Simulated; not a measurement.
**Smearing, entropy and the zero-width energy in Ta2C**

Method: DFT PBE, scalar-relativistic, plane waves, PAW.

```
CELL_PARAMETERS angstrom
3.10590 0.00000 0.00000
-1.55295 2.68979 0.00000
0.00000 0.00000 4.94640
ATOMIC_POSITIONS crystal
Ta 0.33333 0.66667 0.25201
Ta 0.66667 0.33333 0.74799
C 0.00000 0.00000 0.00000
```

```
plane-wave cutoff : 420 eV
Γ-centred k-mesh  : 15×15×8
spin treatment    : unpolarised
```

The same metal under several smearings of width σ, on one mesh. F is the free energy, TS the smearing's entropy term for the cell of 3 atoms, and E = F + TS. Gaussian occupations are ½ erfc[(ε − μ)/σ], and N counts both spins. Spin–orbit coupling is left out, which shifts the bands of heavy elements.

```tsv
rule	σ (eV)	F − F(narrowest) (meV/atom)	TS (meV/cell)
Fermi–Dirac	0.02	0.000	0.710
Fermi–Dirac	0.05	-0.701	5.225
Fermi–Dirac	0.1	-3.495	23.931
Fermi–Dirac	0.3	-47.565	340.907
Fermi–Dirac	0.5	-159.059	1116.922
Gaussian	0.1	-0.358	3.097
Gaussian	0.3	-4.799	32.675
```

Q: For a density of states N (both spins) that is flat over the smeared range, TS = Nσ²/2 (Gaussian) and (π²/3)Nσ² (Fermi–Dirac). What N does each run give?

A:
```csv
rule,σ (eV),N (states/eV a cell)
Fermi–Dirac,0.02,0.54
Fermi–Dirac,0.05,0.64
Fermi–Dirac,0.1,0.73
Fermi–Dirac,0.3,1.15
Fermi–Dirac,0.5,1.36
Gaussian,0.1,0.62
Gaussian,0.3,0.73
```

Equal entropy needs σ_Gauss = π√(2/3) σ_FD = 2.57 σ_FD, so a Fermi–Dirac width acts like a Gaussian one 2.57 times as large. At moderate widths N lies between 0.54 and 0.73. The drift shows structure in the density of states within the smeared window (a rise with width points to a dip at the Fermi level, a fall to a peak or a steep flank), or a mesh too coarse for the narrower widths. At the narrowest widths only the few mesh levels within σ of μ count, so N can scatter there.

Q: To second order F = E0 − TS/2 and E = E0 + TS/2. How well does E0 = (E + F)/2 undo the smearing?

A:
```csv
rule,σ (eV),F − E0(narrowest) (meV/atom),(E + F)/2 − E0(narrowest) (meV/atom)
Fermi–Dirac,0.02,-0.12,0.00
Fermi–Dirac,0.05,-0.82,0.05
Fermi–Dirac,0.1,-3.61,0.38
Fermi–Dirac,0.3,-47.68,9.13
Fermi–Dirac,0.5,-159.18,26.98
Gaussian,0.1,-0.48,0.04
Gaussian,0.3,-4.92,0.53
```

At Gaussian 0.3 eV the free energy is off by -4.92 meV/atom and the mean by 0.53. What remains is of order σ⁴ plus the mesh error of the narrowest run, which is no exact reference. Forces and stress are derivatives of F, not of E0, so they keep the σ² error.

The apparent density of states rises with width under both rules, and the Gaussian value at 0.3 eV matches the Fermi–Dirac one at 0.1 eV, as their nearly equal effective widths require. The steep rise at larger widths is too systematic for mesh scatter and suggests that the Fermi level of Ta2C lies in a dip. This probably reflects Ta 5d bonding: hybridisation with C 2p and direct Ta–Ta overlap lower the filled states and push antibonding d states upward, leaving few levels between them.

The positive error of the averaged energy fits the same picture, since upward curvature in the density of states makes the entropy grow faster than σ² and the correction overshoot. Between 0.1 and 0.5 eV in the Fermi–Dirac series, however, that error grows much more slowly than σ⁴, so higher terms matter and the low-order expansion is no longer reliable for the broadest distributions. The entropy alone cannot identify the orbitals that border the dip.

Cost: 7 timed runs behind this (PBE single point; inputs of 3 atoms) took 3.2 to 4.1 s of wall time each (median 3.3 s), on 2 threads (processor not recorded). The program was a development build.
